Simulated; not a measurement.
Input and command of a plane-wave DFT calculation:

```yaml
crystal:
  lattice:
    - [-3.1825, 3.1825, 2.7285]
    - [3.1825, -3.1825, 2.7285]
    - [3.1825, 3.1825, -2.7285]
  atoms:
    - { symbol: Co, position: [0.25, 0.25, 0.0], spin: 1.42 }
    - { symbol: Co, position: [0.75, 0.75, 0.0], spin: 1.42 }
    - { symbol: Sn, position: [0.658, 0.158, 0.816] }
    - { symbol: Sn, position: [0.158, 0.342, 0.5] }
    - { symbol: Sn, position: [0.342, 0.842, 0.184] }
    - { symbol: Sn, position: [0.842, 0.658, 0.5] }
basis:
  ecutwfc: 500
kpoints:
  mp_grid: { grid: [4, 4, 4] }
hamiltonian:
  xc: r2scan
scf:
  occupations: { method: gaussian, width: 0.1 }
  lower_state_search: "off"
output:
  forces: true
  stress: true
  eigenvalues: true
  populations: true
magnetization:
  spin_polarized: true
relax:
  adjacent_minimum: "off"
  f_tol: 0.04
  max_steps: 70
  cell: { stress_tol: 0.4 }
```

```bash
dft run input.yaml --threads 1 --pin off --max-ram 3072MiB --backend cpu --events-out ev --progress --plain --runs-dir out
```

Processor: Arm Neoverse V1, 1 thread, on a host shared with other jobs.

Q: Estimate time, memory and problem size.

A: About 4.8 min on 1 thread of Arm Neoverse V1, on a shared host, peak memory 0.8 GiB. It solves 56 bands at 13 k points (the mesh reduced by symmetry) with about 2757 plane waves (on the last cell), in 90 SCF iterations over 6 ionic steps.
